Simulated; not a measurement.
A run of the program:

Contents of input.yaml:

```yaml
crystal:
  lattice:
    - [3.8417188846, 0.0, 0.0]
    - [-1.9208594423, 3.3270261483, 0.0]
    - [0.0, 0.0, 6.33293273]
  atoms:
    - { symbol: Ga, position: [0.3333333333, 0.6666666667, 5.449e-05] }
    - { symbol: Ga, position: [0.6666666667, 0.3333333333, 0.50005449] }
    - { symbol: P, position: [0.3333333333, 0.6666666667, 0.37394551] }
    - { symbol: P, position: [0.6666666667, 0.3333333333, 0.87394551] }
hamiltonian:
  xc: pbesol
  pseudopotentials: { kind: paw_fr }
magnetization:
  noncollinear: true
  spin_orbit: true
kpoints:
  mp_grid: { grid: [8, 8, 4] }
  band_path:
    path:
      - [[0.0, 0.0, 0.0], [0.5, 0.0, 0.0], [0.3333333333, 0.3333333333, 0.0], [0.0, 0.0, 0.0], [0.0, 0.0, 0.5], [0.5, 0.0, 0.5], [0.3333333333, 0.3333333333, 0.5], [0.0, 0.0, 0.5]]
      - [[0.5, 0.0, 0.5], [0.5, 0.0, 0.0]]
      - [[0.3333333333, 0.3333333333, 0.0], [0.3333333333, 0.3333333333, 0.5]]
    npoints: 14
scf:
  occupations: { method: fermi_dirac, width: 0.05 }
  n_extra_bands: 10
output:
  forces: true
  stress: true
  eigenvalues: true
  fatbands: false
```

Potentials or basis: built-in PAW.

The run is started by

```console
$ dft run input.yaml --threads 2 --pin off --max-ram 5120MiB --backend cpu --events-out ev --progress --plain --runs-dir out
```

Hardware: 2 threads of AMD EPYC 9R45 96-Core Processor (Zen 5) (shared host).

Q: How long does it take, and how much memory?

A: It took 19 s on 2 threads of AMD EPYC 9R45 96-Core Processor (Zen 5), on a shared host, peak memory 0.78 GiB. Counts: scf iterations 8, plane waves 1581, k points 30, bands 46.
